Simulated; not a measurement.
Wanted: the native input for a run.

```
Task                                : band structure
Functional                          : PBE0
Potentials or basis                 : built-in PAW
Cutoff                              : 420 eV (not typed: the program's choice for these potentials)
k mesh                              : 5 × 5 × 5
Occupations                         : fermi-dirac, width 0.05 eV
Spin                                : no spin polarisation
Path                                : [["G", "X", "W", "K", "G", "L", "U", "W", "L", "K"], ["U", "X"]]
Points for each segment of the path : 4
```

AlAs:

```
As Al
1.0
     0.00000    2.83040    2.83040
     2.83040    0.00000    2.83040
     2.83040    2.83040    0.00000
As Al
1 1
Direct
  0.75000 0.75000 0.75000
  0.00000 0.00000 0.00000
```

The input as run:

input.yaml

```yaml
crystal:
  lattice:
    - [0.0, 2.8304, 2.8304]
    - [2.8304, 0.0, 2.8304]
    - [2.8304, 2.8304, 0.0]
  atoms:
    - { symbol: As, position: [0.75, 0.75, 0.75] }
    - { symbol: Al, position: [0.0, 0.0, 0.0] }
hamiltonian:
  xc: pbe0
  pseudopotentials: { kind: paw }
kpoints:
  mp_grid: { grid: [5, 5, 5] }
  band_path:
    path:
      - [[0.0, 0.0, 0.0], [0.5, 0.0, 0.5], [0.5, 0.25, 0.75], [0.375, 0.375, 0.75], [0.0, 0.0, 0.0], [0.5, 0.5, 0.5], [0.625, 0.25, 0.625], [0.5, 0.25, 0.75], [0.5, 0.5, 0.5], [0.375, 0.375, 0.75]]
      - [[0.625, 0.25, 0.625], [0.5, 0.0, 0.5]]
    npoints: 4
scf:
  occupations: { method: fermi_dirac, width: 0.05 }
  n_extra_bands: 6
output:
  forces: true
  stress: true
  eigenvalues: true
  fatbands: false
  write_density: true
  write_potential: true
  elf: true
  volumetric_format: npy
```

Potentials or basis: built-in PAW.

Command:

```sh
$ dft run input.yaml --threads 2 --pin off --max-ram 5632MiB --backend cpu --events-out ev --progress --plain --runs-dir out
```

It gave:

The pressure is 0.9 GPa. The band gap on the k mesh is 2.98 eV, indirect (least direct gap 3.61 eV). The band gap along the path is 2.75 eV, indirect (least direct gap 3.61 eV).

Caveat: the k mesh misses the band edges, so the gap on the mesh is wider than the one along the path; the PAW data sets come from PBE, with cores solved anew for the run's functional, which leaves a small shift of forces and pressure; the thresholds are loose for stress.

Run time: 2.3 min on 2 threads of Arm Neoverse V1 (shared host), peak memory 0.84 GiB.
